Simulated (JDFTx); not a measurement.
The system is CuI (Marshite).

```
CELL_PARAMETERS angstrom
0.00000 3.03150 3.03150
3.03150 0.00000 3.03150
3.03150 3.03150 0.00000
ATOMIC_POSITIONS crystal
I 0.00000 0.00000 0.00000
Cu 0.75000 0.75000 0.75000
```

Base run:

| Quantity | Value |
| --- | --- |
| Program | JDFTx 1.7.0 (patched build) |
| Functional | PBEsol |
| Potentials or basis | PseudoDojo-SR-PBEsol-0.4.1-standard |
| Cutoff | 1252 eV |
| Density cutoff | 10014 eV |
| k mesh | 8 × 8 × 8 |
| Occupations | fermi-dirac, width 0.05 eV |
| Spin | no spin polarisation |

Its results: band gap on the k mesh 0.98 eV, direct.

Question: The run is repeated on the same cell with these changes: functional from PBEsol to PBE; potentials or basis from PseudoDojo-SR-PBEsol-0.4.1-standard to PseudoDojo-SR-PBE-0.5-standard. What comes out?

Answer: Band gap on the k mesh 1.09 eV, direct.

Caveats: spin-orbit coupling is left out, which moves the levels of the heavy elements.

A k mesh can miss the band edges.

Not every run made on this cell is shown here.

Wall-clock times with 2 atoms in the input: PBEsol single point, 3.3 min; PBE single point, 4.3 min. They ran on one thread of Arm Neoverse V1. Launch command: `jdftx -c 1 -i CuI.in -o CuI.out`. This isn't a like-for-like benchmark. The hosts were shared with other jobs, which can slow a run.
